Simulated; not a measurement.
# Sensitivity of the gradients in BaTiO3 to the input

This input was run with an electronic-structure code:

```yaml
crystal:
  lattice:
    - [2.8276671207, 1.6325543733, 2.3177320127]
    - [-2.8276671207, 1.6325543733, 2.3177320127]
    - [0.0, -3.2651087466, 2.3177320127]
  atoms:
    - { symbol: Ba, position: [0.0, 0.0, 0.0] }
    - { symbol: Ti, position: [0.486, 0.486, 0.486] }
    - { symbol: O, position: [0.5084, 0.5084, 0.0185] }
    - { symbol: O, position: [0.0185, 0.5084, 0.5084] }
    - { symbol: O, position: [0.5084, 0.0185, 0.5084] }
kpoints:
  mp_grid: { grid: [8, 8, 8] }
scf:
  occupations: { method: fermi_dirac, width: 0.02 }
hamiltonian:
  xc: pbe
  pseudopotentials: { kind: paw_fr }
output:
  forces: true
  stress: true
  populations: true
  efg:
    quadrupole_moments_barn: { Ba: 0.236, Ti: 0.247, O: -0.02558 }
    contact_densities: true
magnetization:
  noncollinear: true
  spin_orbit: true
```

```sh
dft run input.yaml --threads 1 --pin off --max-ram 3072MiB --backend cpu --events-out ev --progress --plain --runs-dir out
```

It converged. Of its output the block on the nuclei alone is shown, without the SCF iterations, energies, forces and stress (one atom of each set):

```
--- PAW observables at the nuclei: V_zz in 10²¹ V/m², potentials from the cell's mean, atoms counted from 1 ---
  atom   1  Ba V_zz =    +0.347602   η = 0.0000   by run symmetry: allowed   C_q = +1.9836 MHz
            electrostatic potential = -9639.834535 V   contact ρ = 2073174.947010 e/Å³
  atom   2  Ti V_zz =    +1.063459   η = 0.0000   by run symmetry: allowed   C_q = +6.3514 MHz
            electrostatic potential = -2530.520441 V   contact ρ = 56806.447777 e/Å³
  atom   3  O  V_zz =    +2.123837   η = 0.0367   by run symmetry: allowed   C_q = -1.3136 MHz
            electrostatic potential = -628.075568 V   contact ρ = 2157.506352 e/Å³
```

Task: Can these gradients be trusted, and how do they compare with a run on standard settings?

Result: They agree with the standard run. Against the standard input the change is `hamiltonian.pseudopotentials`: {kind: paw} → {kind: paw_fr}; `magnetization`: not typed → {noncollinear: true, spin_orbit: true}. A site carries the number of its first atom; V_zz in 10²¹ V/m².

| site | atom | V_zz standard | η standard | V_zz here | η here |
| --- | --- | --- | --- | --- | --- |
| Ba | 1 | 0.35 | 0.00 | 0.35 | 0.00 |
| Ti | 2 | 1.06 | 0.00 | 1.06 | 0.00 |
| O | 3 | 2.13 | 0.04 | 2.12 | 0.04 |

No V_zz moves by more than 0.01. SCF iterations: 6 and 9.

On the reference run: At this cell the PBE pressure is 5 GPa, so with PBE the cell would grow if it were relaxed. Without spin–orbit coupling (the program notes it for Ba) the gradients can shift by some per cent, and by up to a factor of two, as the program warns.

Of two timed runs behind this (inputs of 5 atoms), the shorter took 14 s of wall time and the longer 65 s, on one thread of Intel Xeon Platinum 8488C (Sapphire Rapids). The hosts were shared, and the program was a development build.
